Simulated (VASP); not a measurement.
# Li: on-the-fly training of a machine-learned force field

Li, Fm-3m (no. 225), 32 atoms in the cell. PBE, machine-learned force field (on-the-fly training); PAW potentials Li (PBE set).

Atoms in the training cell: 32; Temperature the field is meant for (K): 300; Ensemble of the training: NVT, Langevin, temperature ramp.

## Input

INCAR:
```
PREC     = Normal         # precision mode
ENCUT    = 200            # plane-wave cutoff, eV
EDIFF    = 1E-6           # SCF threshold, eV
ISMEAR   = 1              # smearing method
SIGMA    = 0.25           # smearing width, eV
ALGO     = Normal         # electronic algorithm
LREAL    = Auto         
LASPH    = True           # aspherical terms in the spheres
NELM     = 80             # most SCF steps
NELMIN   = 4            
LWAVE    = False          # write WAVECAR
LCHARG   = False          # write CHGCAR
GGA      = PE             # functional
KPAR     = 4            
IBRION   = 0              # ionic algorithm
NSW      = 3000           # ionic steps
POTIM    = 1.5            # step
TEBEG    = 150          
TEEND    = 390          
ISYM     = 0            
MDALGO   = 3            
LANGEVIN_GAMMA= 10           
ISIF     = 2              # what is computed and relaxed
RANDOM_SEED= 711359 0 0   
ML_LMLFF = True         
ML_MODE  = train        
NWRITE   = 0            
ML_MCONF = 600          
ML_MB    = 1200          
```

KPOINTS:
```
k-points
0
Gamma
  3 3 3
```

POSCAR:
```
Li
1.0
    8.808000000000      0.000000000000      0.000000000000
    0.000000000000      8.808000000000      0.000000000000
    0.000000000000      0.000000000000      8.808000000000
Li
32
Direct
    0.494537251872     -0.009021519044     -0.001691836663
    0.752864068379      0.257738736597      0.000747318796
    0.746235372476     -0.005345915227      0.255100448030
    0.011136124271      0.001858097928     -0.008401421417
    0.243472307865      0.260899312595      0.001382032973
    0.488200716332      0.499429862447     -0.007923882653
    0.745713296362      0.746675709651     -0.004859082913
    0.253769608109     -0.000429740953      0.245984800695
    0.502790448410      0.255652965307      0.238807742702
    0.748251157177      0.493319159700      0.248820468495
    0.491216493551      0.000140942739      0.499741922745
    0.747926854558      0.242861536069      0.497301155787
    0.742565879416     -0.009231667208      0.751531237960
   -0.007556879686      0.507972044286      0.004881387302
    0.236390894466      0.751853738892     -0.007504881659
    0.000225185423      0.250297220658      0.236454837955
    0.248409928312      0.498257561094      0.256553137138
    0.491951997221      0.755027533364      0.242513809516
   -0.002256749950     -0.005725294063      0.509868741750
    0.253870661443      0.266564935305      0.504372727378
    0.505756081292      0.505726722590      0.495867768829
    0.749522966985      0.759198834249      0.497298700510
    0.251286100349     -0.000144573981      0.754149976109
    0.497514245627      0.248962112474      0.751651099650
    0.750701792497      0.494107815080      0.756102064327
   -0.008845239838      0.741818013973      0.241263679872
    0.006587004625      0.497543539721      0.493385310773
    0.242261434644      0.752868740718      0.492814436903
   -0.008665382903      0.254182514050      0.741848040006
    0.247803554831      0.499953940461      0.746966380334
    0.499631512523      0.759119710484      0.746478922666
   -0.008578386641      0.737488108275      0.748605135444
```

Commands:
```
cat potpaw_PBE.64/Li/POTCAR > POTCAR
# POSCAR: the crystal's sites, moved at random by about 0.06 A along each axis
mpirun -np 4 vasp_std > vasp.out
cp ML_ABN ../ML_AB.train
```

## Result

- MD steps with a DFT calculation: 94
- MD steps: 3000
- Force error on the training data while learning (meV/Å): 3.7
- Energy error on the training data while learning (meV/atom): 0.138
- Last threshold of the force error (eV/Å): 0.0024

Errors on the training data as learning went on:

| MD step | Energy (meV/atom) | Forces (meV/Å) | Stress (kbar) |
|---|---|---|---|
| 1 | 0.002 | 0.8 | 31.78 |
| 14 | 0.012 | 2.3 | 0.01 |
| 114 | 0.026 | 2.4 | 0.03 |
| 355 | 0.040 | 2.4 | 0.04 |
| 704 | 0.059 | 2.8 | 0.05 |
| 853 | 0.066 | 2.9 | 0.06 |
| 1183 | 0.070 | 3.0 | 0.06 |
| 1189 | 0.069 | 3.0 | 0.06 |
| 1632 | 0.081 | 3.1 | 0.06 |
| 2002 | 0.100 | 3.2 | 0.07 |
| 2374 | 0.108 | 3.4 | 0.08 |
| 2634 | 0.135 | 3.7 | 0.08 |

DFT calculations in each fifth of the run: 31, 22, 12, 15, 14.

ML_LOGFILE:
```
ML_LOGFILE 0.2.5

* MEMORY INFORMATION ********************

Estimated memory consumption for ML force field generation (MB):

Persistent allocations for force field  :    200.7
|
|-- CMAT for basis  :     15.1
|-- SINV for basis  :      7.5
|-- FMAT for basis  :    170.1
|-- DESC for basis  :      0.8
|-- DESC product matrix  :      3.8

Persistent allocations for ab initio data     :      1.7
|
|-- Ab initio data  :      1.6
|-- Ab initio data (new)  :      0.1

Temporary allocations for sparsification  :    174.0
|
|-- SVD matrices  :    173.9

Other temporary allocations  :     26.8
|
|-- Descriptors  :      7.6
|-- Regression  :     12.1
|-- Prediction  :      7.1

Total memory consumption  :    406.9

********************

* MACHINE LEARNING SETTINGS ********************

General settings
------------------------------------------------------------
Machine learning operation mode in strings (supertag)  :         train (I) ML_MODE
Machine learning operation mode  :             0     ML_ISTART
Machine learning force field type  :        kernel     ML_TYPE
Controls the verbosity of the output at each MD step when machine learning is used  :             1     ML_OUTPUT_MODE
[... 399 lines left out ...]

Program part                                         system clock (sec)       cpu time (sec)
---------------------------------------------------|--------------------|-------------------
Setup (file I/O, parameters,...)                   |              0.193 |              0.197
Descriptor and design matrix                       |              8.864 |              8.505
Sparsification of configurations                   |              1.084 |              1.011
Regression                                         |              0.961 |              0.926
Prediction                                         |             44.915 |             42.322
---------------------------------------------------|--------------------|-------------------
TOTAL                                              |             56.017 |             52.962

********************
```

Limits: These errors are on the data that the field was fitted to, not on fresh structures.

VASP 6.6.1 took 1470 s on 4 cores (Intel Xeon Platinum 8488C (Sapphire Rapids)), a shared host.
